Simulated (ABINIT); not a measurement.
# ZrSeS (P3m1) in ABINIT: band structure with TB-mBJ

Aim: the band structure of ZrSeS with TB-mBJ.

Program: ABINIT 10.8.3 (patched build). These are calculated values, not measurements. Logs are shortened: lines on timing, memory, paths and dates and some standing lists are left out, and cuts for length are marked. The log counts tension as positive stress, the text compression.

**1. Starting point**

The structure is trigonal, space group P3m1 (No. 156). Conventional cell: a = 3.750 Å, b = 3.750 Å, c = 6.235 Å, α = 90.00°, β = 90.00°, γ = 120.00°. Zr (site symmetry 3m) has 3 S at 2.57 Å and 3 Se at 2.70 Å as nearest neighbours. Se (site symmetry 3m) has 3 Zr at 2.70 Å as nearest neighbours. S (site symmetry 3m) is surrounded by 3 Zr at 2.57 Å.

The cell comes from a database or a generator and needn't be the stable form of this composition.

**2. Band structure, TB-mBJ**

Contents of run.abi:

```
ndtset 2

pp_dirpath "./"
pseudos "Zr.LDA_PW-JTH.xml, Se.LDA_PW-JTH.xml, S.LDA_PW-JTH.xml"

acell 3.7500238339 3.7500238338 6.2348208942 Angstrom
rprim
     1.0000000000     0.0000000000     0.0000000000
    -0.5000000000     0.8660254038     0.0000000000
     0.0000000000     0.0000000000     1.0000000000
ntypat 3
znucl 40 34 16
natom 3
typat 1 2 3
xred
     0.0000000000     0.0000000000     0.0125095500
     0.6666666667     0.3333333333     0.7533784300
     0.3333333333     0.6666666667     0.2341120300

ecut 653.073270 eV
pawecutdg 46.0

ixc -208012
usekden 1
pawxcdev 0

occopt 3
tsmear 0.05 eV

nstep 100
diemix 0.3
optforces 0
optstress 0

iomode 3
prtwf 0
prteig 0
prtebands 0
enunit 1
prtden1 1
prtkden1 1

kptopt1 1
ngkpt1 7 7 4
nshiftk1 1
shiftk1 0.0 0.0 0.0
nband1 16
tolvrs1 1.0e-7

iscf2 -2
getden2 1
getkden2 1
nband2 22
nbdbuf2 4
tolwfr2 1.0e-11
kptopt2 -7
ndivsm2 6
prteig2 1
prtvol2 -3
kptbounds2
     0.0000000000     0.0000000000     0.0000000000
     0.5000000000     0.0000000000     0.0000000000
     0.3333333333     0.3333333333     0.0000000000
     0.0000000000     0.0000000000     0.0000000000
     0.0000000000     0.0000000000     0.5000000000
     0.5000000000     0.0000000000     0.5000000000
     0.3333333333     0.3333333333     0.5000000000
     0.0000000000     0.0000000000     0.5000000000
```

Potentials or basis: JTH PAW LDA v2.0.

Command:

```sh
$ abinit run.abi > log 2>&1
```

run.abo:

```text
.Version 10.8.3 of ABINIT
 DATASET    1 : space group P3 m 1 (#156); Bravais hP (primitive hexag.)
================================================================================
 Values of the parameters that define the memory need for DATASET  1.
     intxc =       0    ionmov =       0      iscf =       7    lmnmax =      18
     lnmax =       6     mgfft =      54  mpssoang =       3    mqgrid =    3598
     natom =       3  nloc_mem =       2    nspden =       1   nspinor =       1
    nsppol =       1      nsym =       6    n1xccc =       1    ntypat =       3
    occopt =       3   xclevel =       2
       mpw =        2898          nfft =       55296          nkpt =          28
 PAW method is used; the additional fine FFT grid is defined by:
   mgfftf=        72    nfftf =    145800
================================================================================
================================================================================

 DATASET    2 : space group P3 m 1 (#156); Bravais hP (primitive hexag.)
================================================================================
 Values of the parameters that define the memory need for DATASET  2.
     intxc =       0    ionmov =       0      iscf =      -2    lmnmax =      18
     lnmax =       6     mgfft =      54  mpssoang =       3    mqgrid =    3598
     natom =       3  nloc_mem =       2    nspden =       1   nspinor =       1
    nsppol =       1      nsym =       6    n1xccc =       1    ntypat =       3
    occopt =       3   xclevel =       2
       mpw =        2906          nfft =       55296          nkpt =          71
 PAW method is used; the additional fine FFT grid is defined by:
   mgfftf=        72    nfftf =    145800
================================================================================
================================================================================

--------------------------------------------------------------------------------
------------- Echo of variables that govern the present computation ------------
--------------------------------------------------------------------------------
 -outvars: echo values of preprocessed input variables --------
            acell      7.0865180117E+00  7.0865180115E+00  1.1782103934E+01 Bohr
              amu      9.12240000E+01  7.89600000E+01  3.20660000E+01
           diemix      3.00000000E-01
             ecut      2.40000000E+01 Hartree
           enunit           1
           getden1          0
           getden2          1
          getkden1          0
          getkden2          1
             iscf1          7
             iscf2         -2
              ixc     -208012
           jdtset        1    2
           kptopt1          1
           kptopt2         -7
         kptrlatt        7    0    0      0    7    0      0    0    4
          kptrlen1     4.71284157E+01
          kptrlen2     3.00000000E+01
            natom           3
            nband1         16
            nband2         22
           nbdbuf1          0
           nbdbuf2          4
           ndtset           2
           ndivsm1          0
           ndivsm2          6
            ngfft          32      32      54
          ngfftdg          45      45      72
             nkpt1         28
             nkpt2         71
            nstep         100
             nsym           6
           ntypat           3
           occopt           3
        optforces           0
        optstress           0
        pawecutdg      4.60000000E+01 Hartree
         pawxcdev           0
        prtebands           0
           prteig1          0
           prteig2          1
          prtkden           1
           prtvol1          0
           prtvol2         -3
            prtwf           0
            rprim      1.0000000000E+00  0.0000000000E+00  0.0000000000E+00
                      -5.0000000000E-01  8.6602540380E-01  0.0000000000E+00
[... 280 lines left out ...]
  3.03E-12  2.82E-12  7.53E-12  1.69E-12  7.12E-12  1.93E-12  7.44E-12  3.03E-12
[... 543 lines left out ...]
  3.19E-12  4.04E-12  9.93E-12  8.24E-12  2.39E-12  3.77E-12  5.89E-12  9.99E-12
  6.40E-12  2.75E-12  2.05E-10  6.63E-08  3.27E-08  1.88E-07
 -1.6720E+00 -8.6195E-01 -8.5757E-01 -8.5745E-01 -3.1906E-01 -2.8960E-01
  2.6799E-02  3.8010E-02  4.0420E-02  9.4876E-02  1.3855E-01  1.4119E-01
  2.0891E-01  2.1003E-01  2.4945E-01  3.2401E-01  3.2697E-01  3.9382E-01
  4.4115E-01  5.0385E-01  5.0784E-01  5.1829E-01
 Non-SCF case, kpt   71 (  0.00000  0.00000  0.50000), residuals and eigenvalues=
  5.82E-12  4.68E-12  6.53E-12  5.99E-12  5.21E-12  5.79E-12  6.70E-12  4.81E-12
  7.35E-12  3.35E-12  6.61E-12  3.29E-12  4.92E-12  3.96E-12  6.81E-12  4.30E-12
  9.69E-12  5.36E-12  9.85E-11  6.80E-09  7.90E-08  7.70E-09
 -1.6720E+00 -8.6198E-01 -8.5742E-01 -8.5742E-01 -3.1968E-01 -2.8959E-01
  2.6099E-02  4.0100E-02  4.0100E-02  9.2443E-02  1.4330E-01  1.4330E-01
  2.0757E-01  2.0757E-01  2.4800E-01  3.2786E-01  3.2786E-01  3.8914E-01
  4.3885E-01  5.0558E-01  5.0558E-01  5.1675E-01

Result for kinetic energy density :

--------------------------------------------------------------------------------
 Total kinetic energy density [Ha/Bohr^3]
)     Maximum=    1.2716E+00  at reduced coord.    0.0000    0.0000    0.0139
)     Minimum=    4.0534E-04  at reduced coord.    0.0000    0.0000    0.4861
   Integrated=    1.9978E+01
--------------------------------------------------------------------------------

--- !ResultsGS
iteration_state: {dtset: 2, }
comment   : Summary of ground state results
lattice_vectors:
- [  7.0865180,   0.0000000,   0.0000000, ]
- [ -3.5432590,   6.1371046,   0.0000000, ]
- [  0.0000000,   0.0000000,  11.7821039, ]
lattice_lengths: [   7.08652,    7.08652,   11.78210, ]
lattice_angles: [ 90.000,  90.000, 120.000, ] # degrees, (23, 13, 12)
lattice_volume:   5.1241198E+02
convergence: {deltae:  0.000E+00, res2:  0.000E+00, residm:  9.991E-12, diffor:  0.000E+00, }
etotal    :  -5.50872662E+01
entropy   :   0.00000000E+00
fermie    :   1.68350528E-01
cartesian_stress_tensor: null
pressure_GPa: null
xred      :
- [  0.0000E+00,   0.0000E+00,   1.2510E-02, Zr]
- [  6.6667E-01,   3.3333E-01,   7.5338E-01, Se]
- [  3.3333E-01,   6.6667E-01,   2.3411E-01,  S]
cartesian_forces: null
force_length_stats: {min: null, max: null, mean: null, }
...

 Integrated electronic density in atomic spheres:
 ------------------------------------------------
 Atom  Sphere_radius  Integrated_density
    1        2.22030          8.89617424
    2        2.21132          4.04095023
    3        1.90380          3.63061800

================================================================================

 ----iterations are completed or convergence reached----

 Mean square residual over all n,k,spin=   53.053E-13; max=  99.912E-13
 reduced coordinates (array xred) for    3 atoms
       0.000000000000      0.000000000000      0.012509550000
       0.666666666667      0.333333333333      0.753378430000
       0.333333333333      0.666666666667      0.234112030000

 cartesian coordinates (angstrom) at end:
    1      0.00000000000000     0.00000000000000     0.07799480371704
    2      1.87501191696667     1.08253863497542     4.69717957660359
    3      0.00000000003333     2.16507726995085     1.45964657622758
 length scales=  7.086518011698  7.086518011509 11.782103934125 bohr
              =  3.750023833900  3.750023833800  6.234820894200 angstroms
 Eigenvalues (   eV  ) for nkpt=  71  k points:
 kpt#   1, nband= 22, wtk=  1.00000, kpt=  0.0000  0.0000  0.0000 (reduced coord)
 -45.49704  -23.45488  -23.33193  -23.33193   -8.85269   -7.65608   -0.05508    1.07019
   1.07019    3.84337    3.98747    3.98747    5.66375    5.66375    6.43906    8.68229
   8.68229   10.21557   10.56031   13.67335   13.67335   16.07355
 kpt#   2, nband= 22, wtk=  1.00000, kpt=  0.0417  0.0000  0.0000 (reduced coord)
 -45.49670  -23.45423  -23.33508  -23.33251   -8.83707   -7.65885   -0.03346    1.05253
   1.07852    3.80888    3.90452    3.93342    5.69428    5.72822    6.45975    8.62066
   8.67118   10.31990   10.66673   13.64877   13.73938   16.04844
 kpt#   3, nband= 22, wtk=  1.00000, kpt=  0.0833  0.0000  0.0000 (reduced coord)
 -45.49605  -23.45219  -23.34495  -23.33448   -8.79123   -7.66690    0.03051    1.00490
   1.10234    3.51320    3.79600    3.89172    5.74148    5.89511    6.52402    8.49330
   8.64344   10.58001   10.96807   13.58600   13.93131   15.93713
 kpt#   4, nband= 22, wtk=  1.00000, kpt=  0.1250  0.0000  0.0000 (reduced coord)
 -45.49516  -23.44873  -23.36090  -23.33790   -8.71776   -7.67930    0.13358    0.94124
   1.13842    3.08402    3.62047    3.88594    5.75194    6.11395    6.62675    8.39082
   8.61421   10.92770   11.39973   13.51596   14.23216   15.50286
 kpt#   5, nband= 22, wtk=  1.00000, kpt=  0.1667  0.0000  0.0000 (reduced coord)
[... 253 lines left out ...]
   1.15320    2.83675    3.16123    3.46203    5.90375    5.98055    7.05625    8.34736
   8.70937   11.46926   12.43168   13.43929   13.82369   14.74921
 kpt#  69, nband= 22, wtk=  1.00000, kpt=  0.0513  0.0513  0.5000 (reduced coord)
 -45.49623  -23.45232  -23.34679  -23.33502   -8.63230   -7.88125    0.78393    0.89893
   1.12333    2.73459    3.46270    3.68473    5.78103    5.85125    6.89930    8.58294
   8.82501   11.03714   12.17985   13.59006   13.86940   14.33542
 kpt#  70, nband= 22, wtk=  1.00000, kpt=  0.0256  0.0256  0.5000 (reduced coord)
 -45.49691  -23.45479  -23.33558  -23.33253   -8.68199   -7.88053    0.72923    1.03430
   1.09988    2.58172    3.77006    3.84191    5.68466    5.71519    6.78779    8.81684
   8.89737   10.71645   12.00434   13.71053   13.81893   14.10342
 kpt#  71, nband= 22, wtk=  1.00000, kpt=  0.0000  0.0000  0.5000 (reduced coord)
 -45.49718  -23.45571  -23.33170  -23.33170   -8.69894   -7.88019    0.71019    1.09119
   1.09119    2.51551    3.89951    3.89951    5.64815    5.64815    6.74847    8.92158
   8.92158   10.58912   11.94184   13.75746   13.75747   14.06143

== END DATASET(S) ==============================================================
================================================================================

 -outvars: echo values of variables after computation  --------
            acell      7.0865180117E+00  7.0865180115E+00  1.1782103934E+01 Bohr
           etotal1    -5.5087266208E+01
            fcart1     9.9999999999E+99  9.9999999999E+99  9.9999999999E+99
                       9.9999999999E+99  9.9999999999E+99  9.9999999999E+99
                       9.9999999999E+99  9.9999999999E+99  9.9999999999E+99
            rprim      1.0000000000E+00  0.0000000000E+00  0.0000000000E+00
                      -5.0000000000E-01  8.6602540380E-01  0.0000000000E+00
                       0.0000000000E+00  0.0000000000E+00  1.0000000000E+00
           strten1     9.9999999999E+99  9.9999999999E+99  9.9999999999E+99
                       9.9999999999E+99  9.9999999999E+99  9.9999999999E+99
           xangst      0.0000000000E+00  0.0000000000E+00  7.7994803717E-02
                       1.8750119170E+00  1.0825386350E+00  4.6971795766E+00
                       3.3333225261E-11  2.1650772700E+00  1.4596465762E+00
             xred      0.0000000000E+00  0.0000000000E+00  1.2509550000E-02
                       6.6666666667E-01  3.3333333333E-01  7.5337843000E-01
                       3.3333333333E-01  6.6666666667E-01  2.3411203000E-01
 Calculation completed.
```

Wall time 16 min (1 thread of Arm Neoverse N1, shared host); peak memory 0.22 GiB.

Results:

| Item | Value |
| --- | --- |
| Band gap on the k mesh | 1.23 eV, indirect (least direct gap 1.68 eV) |
| Band gap along the path | 1.19 eV, indirect (least direct gap 1.68 eV) |
| Valence electrons inside the program's atomic spheres | Zr 8.90; Se 4.04; S 3.63 |

Levels at the corners of the path, in eV from the valence-band top:
```
point  band 8  band 9  band 10  band 11  band 12  band 13  band 14  band 15  band 16  band 17
    Γ   -2.92   -2.92    -0.14     0.00     0.00     1.68     1.68     2.45     4.69     4.69
    M   -2.69   -2.64    -2.40    -1.62    -1.08     1.31     3.17     3.49     5.24     5.48
    K   -3.32   -2.97    -2.21    -1.83    -1.59     2.41     2.94     3.35     4.51     4.75
    Γ   -2.92   -2.92    -0.14     0.00     0.00     1.68     1.68     2.45     4.69     4.69
    A   -2.90   -2.90    -1.47    -0.09    -0.09     1.66     1.66     2.76     4.93     4.93
    L   -3.06   -2.76    -2.29    -0.93    -0.93     1.19     3.16     3.48     4.91     5.77
    H   -3.16   -3.11    -1.93    -1.91    -1.80     2.44     2.83     3.06     4.89     5.31
    A   -2.90   -2.90    -1.47    -0.09    -0.09     1.66     1.66     2.76     4.93     4.93
```

Caveat: the constant c of TB-mBJ comes from the pseudo density here, which moves gaps by up to 0.3 eV between sets of potentials; the PAW data sets were made with another functional, which shifts forces and pressure a little.
